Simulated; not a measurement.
A calculation with the program of ScAs (native input, Cartesian positions):

File input.yaml:

```yaml
crystal:
  lattice:
    - [0.0, 2.732, 2.732]
    - [2.732, 0.0, 2.732]
    - [2.732, 2.732, 0.0]
  atoms:
    - { symbol: As, position_ang: [2.732, 2.732, 2.732] }
    - { symbol: Sc, position_ang: [0.0, 0.0, 0.0] }
hamiltonian:
  xc: rpbe
  pseudopotentials: { kind: paw_fr }
  dispersion: d3bj
  hubbard: { sites: [{ species: Sc, l: d, u_eff: 3.5 }] }
magnetization:
  noncollinear: true
  spin_orbit: true
kpoints:
  mp_grid: { grid: [8, 8, 8] }
scf:
  occupations: { method: tetrahedron }
output:
  forces: true
  stress: true
  xc_energy_on_converged_density: [lda, pbe, pbesol, revpbe, blyp]
  write_density: true
  write_potential: true
  elf: true
  volumetric_format: npy
```

Potentials or basis: built-in PAW.

Launch:

```console
$ dft run input.yaml --threads 1 --pin off --max-ram 2560MiB --backend cpu --events-out ev --progress --plain --runs-dir out
```

Write the same calculation in another form: native input, structure typed inline.

As run:

input.yaml

```yaml
crystal:
  lattice:
    - [0.0, 2.732, 2.732]
    - [2.732, 0.0, 2.732]
    - [2.732, 2.732, 0.0]
  atoms:
    - { symbol: As, position: [0.5, 0.5, 0.5] }
    - { symbol: Sc, position: [0.0, 0.0, 0.0] }
hamiltonian:
  xc: rpbe
  pseudopotentials: { kind: paw_fr }
  dispersion: d3bj
  hubbard: { sites: [{ species: Sc, l: d, u_eff: 3.5 }] }
magnetization:
  noncollinear: true
  spin_orbit: true
kpoints:
  mp_grid: { grid: [8, 8, 8] }
scf:
  occupations: { method: tetrahedron }
output:
  forces: true
  stress: true
  xc_energy_on_converged_density: [lda, pbe, pbesol, revpbe, blyp]
```

Potentials or basis: built-in PAW.

Run with:

```sh
$ dft run input.yaml --threads 1 --pin off --max-ram 2560MiB --backend cpu --events-out ev --progress --plain --runs-dir out
```

Both were run:

|  | native input, Cartesian positions | native input, structure typed inline |
| --- | --- | --- |
| Pressure | -13.5 GPa | -13.5 GPa |
| Band gap on the k mesh | none (metal or under the smearing width) | none (metal or under the smearing width) |

Keys that steer only the numerical path or the files written may differ.

Caveat: U without spin polarisation on a metal has little footing; pairwise dispersion overbinds metals, which lowers pressure and volume; the PAW data sets come from PBE, with cores solved anew for the run's functional, which leaves a small shift of forces and pressure; the U is typed as a test and isn't derived for this compound; with tetrahedron occupations forces and stress needn't match the slope of the energy.

Time and hardware: of two timed runs behind this (inputs of 2 atoms), the shorter took 18 s of wall time and the longer 21 s, on one thread of Arm Neoverse V1. The hosts were shared, so the times are rough. The program was a development build.
